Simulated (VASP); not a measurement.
# GeSe (Fm-3m) in VASP: reference runs

Aim: a first look at GeSe with PBE, on the cell as given and on a disturbed one.

Program: VASP 6.6.1. These are calculated values, not measurements. Logs are shortened: lines on timing, memory, paths and dates and some standing lists are left out, and cuts for length are marked.

## 1. The crystal as given

The structure is cubic, space group Fm-3m (No. 225). The conventional cell has a = 5.617 Å, b = 5.617 Å, c = 5.617 Å, α = 90.00°, β = 90.00°, γ = 90.00°. Se (site symmetry m-3m) has 6 Ge at 2.81 Å as nearest neighbours. Ge (site symmetry m-3m) is surrounded by 6 Se at 2.81 Å.

Measurements of this composition are mostly on another form, of space group No. 62.

## 2. Single point, PBE

File INCAR:

```
SYSTEM = GeSe
ALGO = Normal
EDIFF = 1E-7
ENCUT = 520
GGA = PE
ISIF = 2
ISMEAR = -1
LASPH = .TRUE.
LCHARG = .TRUE.
LELF = .TRUE.
LREAL = .FALSE.
LVHAR = .TRUE.
LWAVE = .FALSE.
NBANDS = 17
NELM = 100
PREC = Accurate
SIGMA = 0.05
```

File KPOINTS:

```
k-points
0
G
  8 8 8
  0 0 0
```

File POSCAR:

```
GeSe
1.0
    0.0000000000      2.8084536552      2.8084536552
    2.8084536552      0.0000000000      2.8084536552
    2.8084536552      2.8084536552      0.0000000000
Se Ge
1 1
Direct
    0.5000000000      0.5000000000      0.5000000000
    0.0000000000      0.0000000000      0.0000000000
```

Potentials or basis: VASP PAW PBE potentials, release 64 (Se, Ge_d).

Run with:

```bash
$ cat potpaw_PBE.64/Se/POTCAR potpaw_PBE.64/Ge_d/POTCAR > POTCAR
$ mpirun -np 1 vasp_std > vasp.out
```

OUTCAR:

```text
SYSTEM = GeSe
   EDIFF = 1E-7
   ENCUT = 520
   GGA = PE
   ISIF = 2
   ISMEAR = -1
   LASPH = .TRUE.
   LREAL = .FALSE.
   NELM = 100
   PREC = Accurate

 ion  position               nearest neighbor table
   1  0.500  0.500  0.500-   2 2.81   2 2.81   2 2.81   2 2.81   2 2.81   2 2.81
   2  0.000  0.000  0.000-   1 2.81   1 2.81   1 2.81   1 2.81   1 2.81   1 2.81

  LATTYP: Found a face centered cubic cell.
 ALAT       =     5.6169073104

  Lattice vectors:

 A1 = (   0.0000000000,   2.8084536552,   2.8084536552)
 A2 = (   2.8084536552,   0.0000000000,   2.8084536552)
 A3 = (   2.8084536552,   2.8084536552,   0.0000000000)

Analysis of symmetry for initial positions (statically):
=====================================================================
 Subroutine PRICEL returns:
 Original cell was already a primitive cell.

 Routine SETGRP: Setting up the symmetry group for a
 face centered cubic supercell.

 Subroutine GETGRP returns: Found 48 space group operations
 (whereof 48 operations were pure point group operations)
 out of a pool of 48 trial point group operations.

The static configuration has the point symmetry O_h .

Analysis of symmetry for dynamics (positions and initial velocities):
=====================================================================
 Subroutine PRICEL returns:
 Original cell was already a primitive cell.

 Routine SETGRP: Setting up the symmetry group for a
 face centered cubic supercell.

 Subroutine GETGRP returns: Found 48 space group operations
 (whereof 48 operations were pure point group operations)
 out of a pool of 48 trial point group operations.

The dynamic configuration has the point symmetry O_h .

 Subroutine INISYM returns: Found 48 space group operations
 (whereof 48 operations are pure point group operations),
 and found     1 'primitive' translations

----------------------------------------------------------------------------------------

                                     Primitive cell

  volume of cell :      44.3029

  direct lattice vectors                    reciprocal lattice vectors
     0.000000000  2.808453655  2.808453655    -0.178033915  0.178033915  0.178033915
     2.808453655  0.000000000  2.808453655     0.178033915 -0.178033915  0.178033915
     2.808453655  2.808453655  0.000000000     0.178033915  0.178033915 -0.178033915

  length of vectors
     3.971753248  3.971753248  3.971753248     0.308363787  0.308363787  0.308363787

  position of ions in fractional coordinates (direct lattice)
     0.500000000  0.500000000  0.500000000
     0.000000000  0.000000000  0.000000000

  ion indices of the primitive-cell ions
   primitive index   ion index
                 1           1
                 2           2

----------------------------------------------------------------------------------------

 KPOINTS: k-points

Automatic generation of k-mesh.
 Grid dimensions read from file:
 generate k-points for:    8    8    8

 Generating k-lattice:

  Cartesian coordinates                     Fractional coordinates (reciprocal lattice)
    -0.022254239  0.022254239  0.022254239     0.125000000  0.000000000  0.000000000
     0.022254239 -0.022254239  0.022254239     0.000000000  0.125000000  0.000000000
     0.022254239  0.022254239 -0.022254239     0.000000000  0.000000000  0.125000000

  Length of vectors
     0.038545473  0.038545473  0.038545473

  Shift w.r.t. Gamma in fractional coordinates (k-lattice)
     0.000000000  0.000000000  0.000000000

 Subroutine IBZKPT returns following result:
 ===========================================

 Found     29 irreducible k-points:

 Following reciprocal coordinates:
            Coordinates               Weight
  0.000000  0.000000  0.000000      1.000000
  0.125000  0.000000  0.000000      8.000000
  0.250000  0.000000  0.000000      8.000000
  0.375000  0.000000  0.000000      8.000000
  0.500000  0.000000  0.000000      4.000000
  0.125000  0.125000  0.000000      6.000000
[... 21 lines left out ...]
 -0.375000  0.500000  0.125000     12.000000
 -0.250000  0.500000  0.250000      6.000000
   k-points           NKPTS =     29   k-points in BZ     NKDIM =     29   number of bands    NBANDS=     17
   number of dos      NEDOS =    301   number of ions     NIONS =      2
   total plane-waves  NPLWV =  27000
   dimension x,y,z NGX =    30 NGY =   30 NGZ =   30
   dimension x,y,z NGXF=    60 NGYF=   60 NGZF=   60
   ions per type =               1   1
   NGX,Y,Z   is equivalent  to a cutoff of  12.56, 12.56, 12.56 a.u.
   NGXF,Y,Z  is equivalent  to a cutoff of  25.11, 25.11, 25.11 a.u.
 SYSTEM =  GeSe
   PREC   = accura    normal or accurate (medium, high low for compatibility)
   ISTART =      0    job   : 0-new  1-cont  2-samecut
   ICHARG =      2    charge: 1-file 2-atom 10-const
   ISPIN  =      1    spin polarized calculation?
   LNONCOLLINEAR =      F non collinear calculations
   LSORBIT =      F    spin-orbit coupling
   LASPH  =      T    aspherical Exc in radial PAW
   ENCUT  =  520.0 eV  38.22 Ry    6.18 a.u.   7.38  7.38  7.38*2*pi/ulx,y,z
   NELM   =    100;   NELMIN=  2; NELMDL= -5     # of ELM steps
   EDIFF  = 0.1E-06   stopping-criterion for ELM
   LREAL  =      F    real-space projection
   EDIFFG = 0.1E-05   stopping-criterion for IOM
   NSW    =      0    number of steps for IOM
   IBRION =     -1    ionic relax: 0-MD 1-quasi-New 2-CG
   NFREE  =      0    steps in history (QN), initial steepest desc. (CG)
   ISIF   =      2    stress and relaxation
   ISYM   =      2    0-nonsym 1-usesym 2-fastsym
   POTIM  = 0.5000    time-step for ionic-motion
   TEBEG  =    0.0;   TEEND  =   0.0 temperature during run
   PSTRESS=    0.0 pullay stress
   NELECT =      20.0000    total number of electrons
   NUPDOWN=      -1.0000    fix difference up-down
   EMIN   =  10.00;   EMAX   =-10.00  energy-range for DOS
   EFERMI =   0.00;   METHOD = LEGACY
   ISMEAR =    -1;   SIGMA  =   0.05  broadening in eV -4-tet -1-fermi 0-gaus
   EFERMI_NEDOS =   21; number of points for ismear=-14 and -15
   IALGO  =     38    algorithm
   IMIX   =      4    mixing-type and parameters
     AMIX     =   0.40;   BMIX     =  1.00
     AMIX_MAG =   1.60;   BMIX_MAG =  1.00
  volume/ion in A,a.u.               =      22.15       149.49
  Fermi-wavevector in a.u.,A,eV,Ry     =   1.255859  2.373230 21.458864  1.577182
  Thomas-Fermi vector in A             =   2.389595
   LORBIT       =      0    0 simple, 1 ext, 2 COOP (PROOUT), +10 PAW based schemes
   GGA     = PE    functional components
   LHFCALC =     F    Hartree Fock is set to
   AEXX    =    0.0000 exact exchange contribution
   IVDW    =     0    specifies the selected vdW correction
   LEPSILON=     F    determine dielectric tensor
   LRPA    =     F    only Hartree local field effects (RPA)
 non-spin polarized calculation
  energy-cutoff  :      520.00
  volume of cell :       44.30
 maximum number of plane-waves:      1243
 NGX is ok and might be reduce to    30
   NGX = 15   NGY = 15   NGZ = 15

 number of electron      20.0000016 magnetization

 Free energy of the ion-electron system (eV)
  ---------------------------------------------------
  ext. energy  EPLUGINS =         0.00000000
  ---------------------------------------------------
  free energy    TOTEN  =        -8.44235041 eV

  energy without entropy =       -8.44155951  energy(sigma->0) =       -8.44195496

 E-fermi :   5.3484     XC(G=0): -10.1472

 val. band max:        5.2792302376   @ k =   0.5000   0.0000   0.0000
 cond. band min:       5.4173628373   @ k =   0.5000   0.0000   0.0000
 fundamental gap:      0.1381325997
 Fermi energy:         5.3483979805

 k-point     1 :       0.0000    0.0000    0.0000
  band No.  band energies     occupation
      1     -19.9050      2.00000
      2     -19.9050      2.00000
      3     -19.9021      2.00000
      4     -19.9021      2.00000
      5     -19.9021      2.00000
      6      -9.6686      2.00000
[... 9 lines left out ...]
     16      11.2396      0.00000
     17      13.6228      0.00000

 k-point     2 :       0.1250    0.0000    0.0000
  band No.  band energies     occupation
      1     -19.9053      2.00000
      2     -19.9053      2.00000
      3     -19.9019      2.00000
      4     -19.9015      2.00000
      5     -19.9015      2.00000
      6      -9.5144      2.00000
[... 9 lines left out ...]
     16      11.6561      0.00000
     17      14.8025      0.00000

 k-point     3 :       0.2500    0.0000    0.0000
  band No.  band energies     occupation
      1     -19.9062      2.00000
      2     -19.9062      2.00000
      3     -19.9016      2.00000
      4     -19.8998      2.00000
      5     -19.8998      2.00000
      6      -9.0825      2.00000
[... 9 lines left out ...]
     16      12.8100      0.00000
     17      17.2733      0.00000

 k-point     4 :       0.3750    0.0000    0.0000
  band No.  band energies     occupation
      1     -19.9073      2.00000
      2     -19.9073      2.00000
      3     -19.9012      2.00000
      4     -19.8981      2.00000
      5     -19.8981      2.00000
      6      -8.5092      2.00000
[... 9 lines left out ...]
     16      14.6035      0.00000
     17      17.6247      0.00000
[... 443 lines left out ...]
      1     -19.9107      2.00000
      2     -19.9053      2.00000
      3     -19.8999      2.00000
      4     -19.8994      2.00000
      5     -19.8962      2.00000
      6      -7.9201      2.00000
[... 9 lines left out ...]
     16      16.5278      0.00000
     17      17.4116      0.00000

 k-point    28 :      -0.3750    0.5000    0.1250
  band No.  band energies     occupation
      1     -19.9138      2.00000
      2     -19.9033      2.00000
      3     -19.9030      2.00000
      4     -19.8965      2.00000
      5     -19.8951      2.00000
      6      -7.8245      2.00000
[... 9 lines left out ...]
     16      17.1828      0.00000
     17      19.3151      0.00000

 k-point    29 :      -0.2500    0.5000    0.2500
  band No.  band energies     occupation
      1     -19.9119      2.00000
      2     -19.9046      2.00000
      3     -19.9000      2.00000
      4     -19.9000      2.00000
      5     -19.8951      2.00000
      6      -7.7710      2.00000
[... 9 lines left out ...]
     16      17.8432      0.00000
     17      18.7637      0.00000

------------------------ aborting loop because EDIFF is reached ----------------------------------------

  FORCE on cell =-STRESS in cart. coord.  units (eV):
  Direction    XX          YY          ZZ          XY          YZ          ZX
  --------------------------------------------------------------------------------------
  -------------------------------------------------------------------------------------
  Total        0.4232962      0.4232962      0.4232962      0.0000000      0.0000000      0.0000000
  in kB       15.3081664     15.3081664     15.3081664      0.0000000      0.0000000      0.0000000
  external PRESSURE =      15.3081664 kB  Pullay stress =       0.0000000 kB

 VOLUME and BASIS-vectors are now :
 -----------------------------------------------------------------------------
  energy-cutoff  :      520.00
  volume of cell :       44.30
      direct lattice vectors                 reciprocal lattice vectors
     0.000000000  2.808453655  2.808453655    -0.178033915  0.178033915  0.178033915
     2.808453655  0.000000000  2.808453655     0.178033915 -0.178033915  0.178033915
     2.808453655  2.808453655  0.000000000     0.178033915  0.178033915 -0.178033915

 POSITION                                       TOTAL-FORCE (eV/Angst)
 -----------------------------------------------------------------------------------
      2.80845      2.80845      2.80845        -0.000000      0.000000     -0.000000
      0.00000      0.00000      0.00000         0.000000     -0.000000      0.000000
 -----------------------------------------------------------------------------------
    total drift:                               -0.000000      0.000000      0.000000

  FREE ENERGIE OF THE ION-ELECTRON SYSTEM (eV)
  ---------------------------------------------------
  free  energy   TOTEN  =        -8.4423504148 eV

  energy  without entropy=       -8.4415595104  energy(sigma->0) =       -8.44195496
```

Wall time 17 s (1 thread of Intel Xeon Platinum 8488C (Sapphire Rapids), shared host); peak memory 0.17 GiB.

Results:

```yaml
Free_energy: -8.4424 eV
Pressure: 1.5 GPa
Band_gap_on_the_k_mesh: 0.14 eV, direct
```

## 3. Single point, PBE (atoms moved at random, drawn with an rms of 0.05 Å)

File INCAR:

```
  PREC = Accurate
  ENCUT = 520
  EDIFF = 1E-7
  ISMEAR = -1
  SIGMA = 0.05
  LREAL = False
  LASPH = True
  NELM = 100
  ALGO = Normal
  ISIF = 2
  LWAVE = False
  LCHARG = False
  GGA = PE
  NBANDS = 17
```

File KPOINTS:

```
regular mesh
0
Gamma
  8 8 8
```

File POSCAR:

```
GeSe
1.0
    0.0000000000      2.8084536552      2.8084536552
    2.8084536552      0.0000000000      2.8084536552
    2.8084536552      2.8084536552      0.0000000000
Se Ge
1 1
Direct
    0.5097740000      0.4811910000      0.5041580000
   -0.0205410000      0.0114870000     -0.0035740000
```

Potentials or basis: VASP PAW PBE potentials, release 64 (Se, Ge_d).

Run with:

```bash
$ cat potpaw_PBE.64/Se/POTCAR potpaw_PBE.64/Ge_d/POTCAR > POTCAR
$ mpirun -np 1 vasp_std > vasp.out
```

It took 2.6 min on 1 thread of Intel Xeon Platinum 8488C (Sapphire Rapids), shared host; peak memory 0.32 GiB.

It converged, with:

```
Free energy            : -8.4498 eV
Pressure               : 1.8 GPa
Largest force          : 0.086 eV/Å
Band gap on the k mesh : 0.18 eV, direct
```

Forces in eV/Å, atoms in the order of the input:
```
Se  -0.041  0.075  0.000
Ge   0.041 -0.075  0.000
```

Stress tensor (GPa, compression positive):
```
 1.79 -0.23  0.00
-0.23  1.99  0.00
 0.00  0.00  1.69
```

Levels at points of the mesh, in eV from the valence-band top:
```csv
k point,band 7,band 8,band 9,band 10,band 11,band 12,band 13,band 14
"(0.00, 0.00, 0.00)",-5.48,-2.39,-2.32,-2.32,3.91,3.92,4.10,5.98
"(0.50, 0.00, 0.00)",-9.50,-2.20,-2.10,-0.20,0.37,0.64,0.72,9.31
"(0.00, 0.50, 0.00)",-9.50,-2.20,-2.10,-0.20,0.37,0.64,0.72,9.31
"(0.00, 0.00, 0.50)",-9.55,-2.18,-2.14,0.00,0.18,0.69,0.75,9.37
"(0.50, 0.50, 0.50)",-9.55,-2.18,-2.14,0.00,0.18,0.69,0.75,9.37
"(0.50, 0.50, 0.00)",-7.35,-6.41,-4.22,-4.14,2.65,5.66,5.78,6.93
"(0.00, 0.50, 0.50)",-7.43,-6.33,-4.19,-4.18,2.69,5.67,5.73,6.94
"(0.50, 0.00, 0.50)",-7.55,-6.21,-4.20,-4.19,2.76,5.64,5.66,6.98
```
